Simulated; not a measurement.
The system is HgS.

```
CELL_PARAMETERS angstrom
0.00000 2.92585 2.92585
2.92585 0.00000 2.92585
2.92585 2.92585 0.00000
ATOMIC_POSITIONS crystal
Hg 0.00000 0.00000 0.00000
S 0.75000 0.75000 0.75000
```

Measurements of this composition are mostly on another form, of space group No. 152.

Below is the output of the program for this cell. Logs are shortened: lines on timing, memory, paths and dates and some standing lists are left out, and cuts for length are marked.

```text
Warning: RAYON_NUM_THREADS=2 ignored (pool sized by the plan → 2); use --threads N
Engine: dft, aarch64-unknown-linux-gnu
Pseudopotentials: kind: paw
Pseudopotential: Hg, paw, valence charge 20, recommended cutoff 420 eV (normal), Hg.paw
Pseudopotential: S, paw, valence charge 6, recommended cutoff 420 eV (normal), S.paw
Functional definition: PBE
  parameter kappa = 0.804
  parameter beta = 0.06672455060314922
  exchange = pbe_x(kappa = kappa, mu = beta*pi^2/3)
  correlation = pbe_c(beta = beta)
Crystal: 2 atoms, lattice volume = 50.094 Å³
Basis set: ecut = 420 eV, 941 PW (Γ), exchange–correlation on 60×60×60 points (8 copies of the dense FFT grid, shifted against one another)
Bands: 17, of which v1, the nominal top of the filled ones, is band 13 counted from 1 (12 counted from 0)
Symmetry: 24 space group operations
Space group: F-43m (ITA 216), of the structure as read, at distance tolerance 3.7e-5 Å
k-points: 29 of 512 (time reversal used)
Non-local potential: Hg, projectors of the file, l = 0: 3, l = 1: 2, l = 2: 2, l = 3: 1
Non-local potential: S, projectors of the file, l = 0: 2, l = 1: 2, l = 2: 2
PAW form: soft (Blöchl's): semilocal exchange-correlation on the pseudo side does not see the compensation charge
PAW one-centre angular grid: Hg, 590 points (default); XC on 64 Gauss nodes
PAW one-centre angular grid: S, 110 points (default); XC on 64 Gauss nodes
Initial density: superposition of atomic densities (neutral atoms: chi_scale 0, normalization atom), corrected by the library's trained network
Initial wavefunctions: pseudopotential atomic-orbital guess
Functional: x = pbe(κ = 0.804, μ = 0.2195149727645171), c = pbe(β = 0.06672455060314922)
SCF iter   1: F=—  HF=-14715.763966 eV  |F-HF|=—  |Δ(HF+E_count)|=         —  Δρ=9.69e-4  dr2=5.66e-4  ethr=1.77e-3  ⟨swp⟩=6.2  Hψ=2636  notcnv=0
preconditioner: auto → none  [insulator: Δε(μ)=0.794 eV  Ē_g=11.491 eV  σ=0.011 eV  W_gap=0.66  n_scr=14 (ndim 8)  ℏωp=22.3 eV  f_vac=0.120  D(μ)=0.55/eV (n_scr^D=0)  ε∞_Penn≈4.8]
SCF iter   2: F=—  HF=-14715.764385 eV  |F-HF|=—  |Δ(HF+E_count)|=   4.20e-4  Δρ=4.61e-4  dr2=8.06e-5  ethr=2.18e-6  ⟨swp⟩=2.7  Hψ=1279  notcnv=0
SCF iter   3: F=—  HF=-14715.764413 eV  |F-HF|=—  |Δ(HF+E_count)|=   2.75e-5  Δρ=1.94e-4  dr2=1.01e-5  ethr=3.10e-7  ⟨swp⟩=2.0  Hψ=724  notcnv=0
SCF iter   4: F=—  HF=-14715.764438 eV  |F-HF|=—  |Δ(HF+E_count)|=   2.54e-5  Δρ=6.27e-5  dr2=1.04e-6  ethr=3.90e-8  ⟨swp⟩=2.0  Hψ=719  notcnv=0
iter 5 did not close the SCF: its close was put off for the readings that it lacked (scf_convergence_deferred on its scf_iter line)
SCF iter   5: F=-14715.764442 eV  HF=-14715.764442 eV  |F-HF|=8.91e-8  |Δ(HF+E_count)|=   3.34e-6  Δρ=9.73e-6  dr2=2.53e-8  ethr=4.01e-9  ⟨swp⟩=2.0  Hψ=755  notcnv=0
SCF iter   6: F=-14715.764442 eV  HF=-14715.764442 eV  |F-HF|=3.13e-9  |Δ(HF+E_count)|=   1.02e-7  Δρ=2.98e-6  dr2=5.37e-9  ethr=9.73e-11  ⟨swp⟩=5.8  Hψ=2777  notcnv=0
SCF 1 converged in 6 iterations: F = -14715.764442 eV  dr2 = 5.37e-9
  greatest PAW one-centre occupation: 1.000 electrons in one spin orbital (limit 2), on the Hg atom at site 0 (counted from 0), in its partial waves of l = 0
SCF converged after 6 iterations
Free energy (F): -14715.764442 eV
Harris-Foulkes:  -14715.764442 eV  (|F-HF|=3.13e-9)
Internal energy: -14715.764409 eV  (E = F + TS)
E sigma→0 (E₀):  -14715.764425 eV
Entropy (-TS):   -0.000033 eV (-0.017 meV/atom)
Fermi energy:    8.336973 eV
--- Per-component energies (eV) ---
  E_band       = -493.064636
  E_kinetic    = 709.959411
  E_local      = -3428.511027  (includes V_loc(G=0)·N_el)
  E_nonlocal   = 101.514460
  E_hartree    = 1458.978608
  E_xc         = -317.124074
  E_vxc        = -349.228001  (∫ρ·V_xc dr)
  E_paw        = -10544.245623  (= ΣΔE_a)
  E_vpaw       = -444.759592  (= ΣTr[D̂ρ^β])
  E_aug_tail   = 0.000954  (compensation charges beyond the density's cutoff)
  E_ewald      = -2696.337119
  E_smearing   = -0.000033  (= −TS)
  E_closure    = 0.000000  (closes the sum)
  Σ components = -14715.764442   (vs F -14715.764442, Δ=0.00e0)
--- Forces (eV/Å), atoms counted from 1 ---
  atom   1  Hg    -0.00000000    -0.00000000    -0.00000000
  atom   2  S      0.00000000    -0.00000000     0.00000000
  max |Σ_I F_I| component: 2.96e-16 eV/Å
--- Stress (GPa, compression-positive) ---
        4.253830       0.000000      -0.000000
       -0.000000       4.253830       0.000000
        0.000000       0.000000       4.253830
  P = ⅓ Tr σ = 4.2538 GPa (42.538 kbar)
--- Band table (eV; the first three rows and the last of 29) ---
  k-point 0: bands = ["-105.8785", "-54.3547", "-54.3547", "-54.3547", "-4.9507", "1.2318", "1.2318", "1.2318", "2.1460", "2.1460", "7.8897", "8.3336", "8.3336", "8.3336", "14.3338", "14.3338", "14.3338"]
  k-point 1: bands = ["-105.8785", "-54.3548", "-54.3547", "-54.3547", "-4.8744", "1.2585", "1.2689", "1.2689", "2.1433", "2.1433", "6.8390", "8.1817", "8.1817", "9.1318", "13.9472", "14.5395", "14.5395"]
  k-point 2: bands = ["-105.8785", "-54.3551", "-54.3547", "-54.3547", "-4.6853", "1.3511", "1.3511", "1.4097", "2.1523", "2.1523", "5.3902", "7.8314", "7.8314", "9.7449", "13.9199", "14.9137", "14.9137"]
  k-point 28: bands = ["-105.8785", "-54.3553", "-54.3552", "-54.3550", "-4.2260", "1.5722", "1.7222", "2.0179", "2.0850", "2.9250", "3.1800", "5.5090", "6.0081", "12.1604", "13.6343", "15.0872", "16.2057"]
```

Q: Write the input and the command behind it.

A: Single point with PBE, no spin polarisation. The files as run (others can give the same):

input.yaml
```yaml
crystal:
  lattice:
    - [0.0, 2.92585, 2.92585]
    - [2.92585, 0.0, 2.92585]
    - [2.92585, 2.92585, 0.0]
  atoms:
    - { symbol: Hg, position: [0.0, 0.0, 0.0] }
    - { symbol: S, position: [0.75, 0.75, 0.75] }
hamiltonian:
  xc: pbe
  pseudopotentials: { kind: paw }
kpoints:
  mp_grid: { grid: [8, 8, 8] }
scf:
  occupations: { method: gaussian, width: 0.011 }
output:
  forces: true
  stress: true
  eigenvalues: true
  write_density: true
  write_potential: true
  elf: true
  volumetric_format: npy
```

Potentials or basis: built-in PAW.
Launch:
```bash
$ dft run input.yaml --threads 2 --pin off --max-ram 5632MiB --backend cpu --events-out ev --progress --plain --runs-dir out
```

Timing: the PBE single point behind this (2 atoms in its input) took 1.6 s of wall time on 2 threads of Arm Neoverse V1, with a peak memory of 0.32 GiB. The host was shared, and the program was a development build.
